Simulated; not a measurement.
# SiO2: single points about a listed cell

How do energy, forces, pressure and gap of SiO2 change under random distortions, distortions that keep the symmetry? Each case is one self-consistent run.

Computed with an electronic-structure code (DFT r2SCAN, scalar-relativistic, plane waves, PAW, unless a step's input says otherwise).

1 further run of the same task is left out (it didn't finish).

### Step 1. The system as given

It takes space group Fddd (No. 70, orthorhombic). Conventional cell: a = 4.719 Å, b = 9.433 Å, c = 14.726 Å, α = 90.00°, β = 90.00°, γ = 90.00°. Around Si (site symmetry 2) lie 4 O at 1.60 to 1.62 Å. O (site symmetry -1) is surrounded by 2 Si at 1.60 Å. O (site symmetry 2) is surrounded by 2 Si at 1.62 Å.

As a file:

```
Si O
1.0
     0.00000    4.71626    7.36278
     2.35958    0.00000    7.36278
     2.35958    4.71626    0.00000
Si O
4 8
Direct
  0.56323 0.56323 0.93677
  0.31323 0.31323 0.68677
  0.68677 0.68677 0.31323
  0.93677 0.93677 0.56323
  0.62500 0.12500 0.62500
  0.62500 0.62500 0.12500
  0.62500 0.62500 0.62500
  0.12500 0.62500 0.62500
  0.18656 0.81344 0.18656
  0.81344 0.18656 0.81344
  0.43656 0.06344 0.43656
  0.06344 0.43656 0.06344
```

The structure comes from the Materials Project (structure only).

(A quick probe on a coarse mesh, which set the mesh and smearing, is not shown.)

### Step 3. The listed cell as it stands

Input file input.yaml:

```yaml
crystal:
  lattice:
    - [0.0, 4.71625711, 7.3627753715]
    - [2.3595806657, 0.0, 7.3627753715]
    - [2.3595806657, 4.71625711, 0.0]
  atoms:
    - { symbol: Si, position: [0.56323108, 0.56323108, 0.93676892] }
    - { symbol: Si, position: [0.31323108, 0.31323108, 0.68676892] }
    - { symbol: Si, position: [0.68676892, 0.68676892, 0.31323108] }
    - { symbol: Si, position: [0.93676892, 0.93676892, 0.56323108] }
    - { symbol: O, position: [0.625, 0.125, 0.625] }
    - { symbol: O, position: [0.625, 0.625, 0.125] }
    - { symbol: O, position: [0.625, 0.625, 0.625] }
    - { symbol: O, position: [0.125, 0.625, 0.625] }
    - { symbol: O, position: [0.1865604, 0.8134396, 0.1865604] }
    - { symbol: O, position: [0.8134396, 0.1865604, 0.8134396] }
    - { symbol: O, position: [0.4365604, 0.0634396, 0.4365604] }
    - { symbol: O, position: [0.0634396, 0.4365604, 0.0634396] }
basis:
  ecutwfc: 500
kpoints:
  mp_grid: { grid: [6, 6, 6] }
hamiltonian:
  xc: r2scan
scf:
  occupations: { method: gaussian, width: 0.02 }
output:
  forces: true
  stress: true
  eigenvalues: true
  populations: true
  write_density: true
  write_potential: true
  elf: true
  volumetric_format: npy
```

Started as:

```sh
dft run input.yaml --threads 2 --pin off --max-ram 3584MiB --backend cpu --events-out ev --progress --plain --runs-dir out
```

### Step 4. A change within the space group

Input file input.yaml:

```yaml
crystal:
  lattice:
    - [0.0, 4.8670830124, 6.8473074677]
    - [2.3784809068, 0.0, 6.8473074677]
    - [2.3784809068, 4.8670830124, 0.0]
  atoms:
    - { symbol: Si, position: [0.5635761894, 0.5635761894, 0.9364238106] }
    - { symbol: Si, position: [0.3135761894, 0.3135761894, 0.6864238106] }
    - { symbol: Si, position: [0.6864238106, 0.6864238106, 0.3135761894] }
    - { symbol: Si, position: [0.9364238106, 0.9364238106, 0.5635761894] }
    - { symbol: O, position: [0.625, 0.125, 0.625] }
    - { symbol: O, position: [0.625, 0.625, 0.125] }
    - { symbol: O, position: [0.625, 0.625, 0.625] }
    - { symbol: O, position: [0.125, 0.625, 0.625] }
    - { symbol: O, position: [0.1810780423, 0.8189219577, 0.1810780423] }
    - { symbol: O, position: [0.8189219577, 0.1810780423, 0.8189219577] }
    - { symbol: O, position: [0.4310780423, 0.0689219577, 0.4310780423] }
    - { symbol: O, position: [0.0689219577, 0.4310780423, 0.0689219577] }
basis:
  ecutwfc: 500
kpoints:
  mp_grid: { grid: [6, 6, 6] }
hamiltonian:
  xc: r2scan
scf:
  occupations: { method: gaussian, width: 0.02 }
output:
  forces: true
  stress: true
  eigenvalues: true
```

### Step 5. Random moves and strain, cell strained

Input file input.yaml:

```yaml
crystal:
  lattice:
    - [-0.0744495481, 4.5587582341, 7.0055952491]
    - [2.2117674855, -0.0142918634, 6.9908907924]
    - [2.2723512377, 4.5661129303, -0.0285702527]
  atoms:
    - { symbol: Si, position: [0.5605499354, 0.5671223661, 0.9372597684] }
    - { symbol: Si, position: [0.3111023204, 0.3127874401, 0.6915311239] }
    - { symbol: Si, position: [0.6832136498, 0.6930962427, 0.3107434226] }
    - { symbol: Si, position: [0.9364125386, 0.9346439001, 0.5658222844] }
    - { symbol: O, position: [0.6280912837, 0.1208710642, 0.623072775] }
    - { symbol: O, position: [0.6310806226, 0.6198429422, 0.1231981942] }
    - { symbol: O, position: [0.6329097697, 0.6225460534, 0.6233049042] }
    - { symbol: O, position: [0.1251415222, 0.6215635246, 0.6266310699] }
    - { symbol: O, position: [0.1838741687, 0.8126285088, 0.186117031] }
    - { symbol: O, position: [0.8196920101, 0.1817354408, 0.8092163414] }
    - { symbol: O, position: [0.4309102437, 0.0691712473, 0.4413263806] }
    - { symbol: O, position: [0.0570229941, 0.4439902108, 0.0617735252] }
basis:
  ecutwfc: 500
kpoints:
  mp_grid: { grid: [6, 6, 6] }
hamiltonian:
  xc: r2scan
scf:
  occupations: { method: gaussian, width: 0.02 }
output:
  forces: true
  stress: true
  eigenvalues: true
  write_density: true
  write_potential: true
  elf: true
  volumetric_format: npy
```

(Steps that only read results are left out.)

**Question.** What will these runs give? Wanted: for each run, case; energy; pressure; largest force.

As calculated:

```
step                                    case  energy (meV/atom)  pressure (GPa)  largest force (eV/Å)  gap on the mesh (eV)
                                 listed cell                  0             0.1                  0.07                  6.39
   4         a change within the space group              +25.3             2.7                  0.47                  6.46
   5  random moves and strain, cell strained             +129.1            27.6                  2.73                  6.95
```

Energies are counted from the listed cell, with the smearing taken to zero. 

**Reading.** At the listed geometry the pressure is 0.1 GPa and the largest force 0.07 eV/Å: not this functional's equilibrium. The comparable points lie above the listed cell. The costliest is step 5, at 129 meV/atom. Among the distorted cells of the listed formula and level the largest force, 2.73 eV/Å, acts on O11 in step 5. Among the distorted cells of the listed formula and level the gap runs from 6.46 eV to 6.95 eV.

The gaps are Kohn-Sham values of a semilocal functional, not quasiparticle or optical gaps. Such gaps usually fall short of the measured ones.

Cost: 4 of the runs behind this (r2SCAN single point; inputs of 12 atoms) took 8.7 to 54 s of wall time each, on 2 threads of Intel Xeon 6975P-C (Granite Rapids). The hosts were shared with other jobs. The program was a development build.
